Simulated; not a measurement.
# BaO (Fm-3m): further runs

The runs below take BaO through single point, with PBE.

All numbers are computed with an electronic-structure code; they aren't measurements. Logs are shortened: lines on timing, memory, paths and dates and some standing lists are left out, and cuts for length are marked.

## Step 1: The crystal as given

The structure is cubic, space group Fm-3m (No. 225). The conventional cell has a = 5.500 Å, b = 5.500 Å, c = 5.500 Å, α = 90.00°, β = 90.00°, γ = 90.00°. Ba (site symmetry m-3m) is surrounded by 6 O at 2.75 Å. O (site symmetry m-3m) is surrounded by 6 Ba at 2.75 Å.

## Step 2: Single point, PBE

The input, input.yaml:

```yaml
crystal:
  lattice:
    - [0.0, 2.75, 2.75]
    - [2.75, 0.0, 2.75]
    - [2.75, 2.75, 0.0]
  atoms:
    - { symbol: Ba, position: [0.0, 0.0, 0.0] }
    - { symbol: O, position: [0.5, 0.5, 0.5] }
hamiltonian:
  xc: pbe
  pseudopotentials: { kind: paw }
kpoints:
  mp_grid: { grid: [8, 8, 8] }
scf:
  occupations: { method: gaussian, width: 0.018 }
output:
  forces: true
  stress: true
  eigenvalues: true
```

Potentials or basis: built-in PAW.

Run with:

```console
> dft run input.yaml --threads 2 --pin off --max-ram 5632MiB --backend cpu --events-out ev --progress --plain --runs-dir out
```

Log:

```text
Warning: RAYON_NUM_THREADS=2 ignored (pool sized by the plan → 2); use --threads N
Engine: dft, x86_64-unknown-linux-gnu
Pseudopotentials: kind: paw
Pseudopotential: Ba, paw, valence charge 10, recommended cutoff 420 eV (normal), Ba.paw
Pseudopotential: O, paw, valence charge 6, recommended cutoff 420 eV (normal), O.paw
Functional definition: PBE
  parameter kappa = 0.804
  parameter beta = 0.06672455060314922
  exchange = pbe_x(kappa = kappa, mu = beta*pi^2/3)
  correlation = pbe_c(beta = beta)
Crystal: 2 atoms, lattice volume = 41.594 Å³
Basis set: ecut = 420 eV, 869 PW (Γ), exchange–correlation on 54×54×54 points (8 copies of the dense FFT grid, shifted against one another)
Bands: 12, of which v1, the nominal top of the filled ones, is band 8 counted from 1 (7 counted from 0)
Symmetry: 48 space group operations
Space group: Fm-3m (ITA 225), of the structure as read, at distance tolerance 3.5e-5 Å
k-points: 29 of 512
Non-local potential: Ba, projectors of the file, l = 0: 3, l = 1: 2, l = 2: 2, l = 3: 2
Non-local potential: O, projectors of the file, l = 0: 2, l = 1: 2, l = 2: 1
PAW form: soft (Blöchl's): semilocal exchange-correlation on the pseudo side does not see the compensation charge
PAW one-centre angular grid: Ba, 194 points (default); XC on 64 Gauss nodes
PAW one-centre angular grid: O, 110 points (default); XC on 64 Gauss nodes
Initial density: superposition of atomic densities (neutral atoms: chi_scale 0, normalization atom), corrected by the library's trained network
Initial wavefunctions: pseudopotential atomic-orbital guess
Functional: x = pbe(κ = 0.804, μ = 0.2195149727645171), c = pbe(β = 0.06672455060314922)
SCF iter   1: F=—  HF=-6519.530545 eV  |F-HF|=—  |Δ(HF+E_count)|=         —  Δρ=5.40e-4  dr2=3.82e-5  ethr=1.77e-3  ⟨swp⟩=8.9  Hψ=2939  notcnv=0
preconditioner: auto → none  [insulator: Δε(μ)=1.952 eV  Ē_g=13.349 eV  σ=0.018 eV  W_gap=1.00  n_scr=14 (ndim 8)  ℏωp=21.5 eV  f_vac=0.000  D(μ)=0.00/eV (n_scr^D=0)  ε∞_Penn≈3.6]
SCF iter   2: F=—  HF=-6519.530887 eV  |F-HF|=—  |Δ(HF+E_count)|=   3.41e-4  Δρ=9.13e-4  dr2=4.30e-4  ethr=2.39e-7  ⟨swp⟩=2.7  Hψ=988  notcnv=0
SCF iter   3: F=—  HF=-6519.530869 eV  |F-HF|=—  |Δ(HF+E_count)|=   1.78e-5  Δρ=4.22e-4  dr2=9.75e-5  ethr=2.39e-7  ⟨swp⟩=2.0  Hψ=555  notcnv=0
SCF iter   4: F=—  HF=-6519.530908 eV  |F-HF|=—  |Δ(HF+E_count)|=   3.92e-5  Δρ=1.99e-4  dr2=1.88e-5  ethr=2.39e-7  ⟨swp⟩=2.0  Hψ=555  notcnv=0
SCF iter   5: F=—  HF=-6519.530905 eV  |F-HF|=—  |Δ(HF+E_count)|=   2.81e-6  Δρ=1.03e-4  dr2=5.25e-6  ethr=1.17e-7  ⟨swp⟩=1.0  Hψ=348  notcnv=0
SCF iter   6: F=—  HF=-6519.530904 eV  |F-HF|=—  |Δ(HF+E_count)|=   8.89e-7  Δρ=3.62e-5  dr2=6.90e-7  ethr=3.28e-8  ⟨swp⟩=1.9  Hψ=393  notcnv=0
SCF iter   7: F=-6519.530904 eV  HF=-6519.530904 eV  |F-HF|=3.52e-8  |Δ(HF+E_count)|=   1.15e-7  Δρ=8.64e-6  dr2=4.00e-8  ethr=6.25e-10  ⟨swp⟩=3.2  Hψ=1360  notcnv=0
SCF 1 converged in 7 iterations: F = -6519.530904 eV  dr2 = 4.00e-8
SCF converged after 7 iterations
Free energy (F): -6519.530904 eV
Harris-Foulkes:  -6519.530904 eV  (|F-HF|=3.52e-8)
Internal energy: -6519.530904 eV  (E = F + TS)
E sigma→0 (E₀):  -6519.530904 eV
Fermi energy:    9.867203 eV
--- Per-component energies (eV) ---
  E_band       = -10.471596
  E_kinetic    = 345.766288
  E_local      = -552.963771  (includes V_loc(G=0)·N_el)
  E_nonlocal   = 105.124031
  E_hartree    = 197.719527
  E_xc         = -244.249506
  E_vxc        = -232.889998  (∫ρ·V_xc dr)
  E_paw        = -5383.494883  (= ΣΔE_a)
  E_vpaw       = -70.945292  (= ΣTr[D̂ρ^β])
  E_aug_tail   = 0.002401  (compensation charges beyond the density's cutoff)
  E_ewald      = -987.434990
  E_smearing   = -0.000000  (= −TS)
  E_closure    = -0.000000  (closes the sum)
  Σ components = -6519.530904   (vs F -6519.530904, Δ=0.00e0)
--- Forces (eV/Å), atoms counted from 1 ---
  atom   1  Ba    -0.00000000     0.00000000     0.00000000
  atom   2  O      0.00000000    -0.00000000    -0.00000000
  max |Σ_I F_I| component: 1.88e-29 eV/Å
--- Stress (GPa, compression-positive) ---
        3.020407      -0.000000      -0.000000
        0.000000       3.020407       0.000000
       -0.000000       0.000000       3.020407
  P = ⅓ Tr σ = 3.0204 GPa (30.204 kbar)
--- Band table (eV; the first three rows and the last of 29) ---
  k-point 0: bands = ["-16.9345", "-6.2006", "-1.4102", "-1.4102", "-1.4102", "8.3679", "8.3679", "8.3679", "12.5708", "13.6143", "13.6143", "13.6143"]
  k-point 1: bands = ["-16.8948", "-6.3140", "-1.4504", "-1.4290", "-1.4290", "8.0582", "8.1843", "8.1843", "13.1804", "13.4294", "13.8816", "13.8816"]
  k-point 2: bands = ["-16.7965", "-6.5888", "-1.5412", "-1.4733", "-1.4733", "7.4714", "7.7878", "7.7878", "13.2556", "14.6168", "14.6168", "14.7789"]
  k-point 28: bands = ["-16.5700", "-6.6105", "-2.5424", "-2.5424", "-1.4858", "7.4438", "8.6489", "8.6489", "13.4054", "13.4054", "15.8639", "18.2582"]
```

Wall time 0.42 s (2 threads of Intel Xeon 6975P-C (Granite Rapids), shared host); peak memory 0.36 GiB.

What came out:

| Quantity | Value |
| --- | --- |
| Free energy | -6519.5309 eV |
| Pressure | 3.0 GPa |
| Band gap on the k mesh | 1.97 eV, direct |

Caveat: spin-orbit coupling is left out, which moves the levels of the heavy elements.

## Step 3: Single point, PBE

Edit input.yaml of step 2 so:

```diff
@@ -14,3 +14,3 @@
 scf:
-  occupations: { method: gaussian, width: 0.018 }
+  occupations: { method: gaussian, width: 0.019 }
 output:
```

Potentials or basis: built-in PAW.

Run with:

```console
> dft run input.yaml --threads 2 --pin off --max-ram 5632MiB --backend cpu --events-out ev --progress --plain --runs-dir out
```

Run time: 0.42 s. Hardware: 2 threads of Intel Xeon 6975P-C (Granite Rapids), shared host; peak memory 0.36 GiB.

The run converged. Its results:

| Item | Value |
| --- | --- |
| Free energy | -6519.5309 eV |
| Pressure | 3.0 GPa |
| Band gap on the k mesh | 1.97 eV, direct |

Levels at points of the mesh, in eV from the valence-band top:
| k point | band 5 | band 6 | band 7 | band 8 | band 9 | band 10 | band 11 | band 12 |
| --- | --- | --- | --- | --- | --- | --- | --- | --- |
| (0.00, 0.00, 0.00) | -10.29 | -0.52 | -0.52 | -0.52 | 3.69 | 4.73 | 4.73 | 4.73 |
| (0.00, 0.00, -0.50) | -10.42 | -2.06 | -1.57 | -1.57 | 4.98 | 7.27 | 7.27 | 7.43 |
| (0.00, -0.50, -0.50) | -10.92 | -0.26 | -0.26 | 0.00 | 1.97 | 6.10 | 8.49 | 9.05 |

Caveat: spin-orbit coupling is left out, which moves the levels of the heavy elements. A k mesh can miss the band edges.
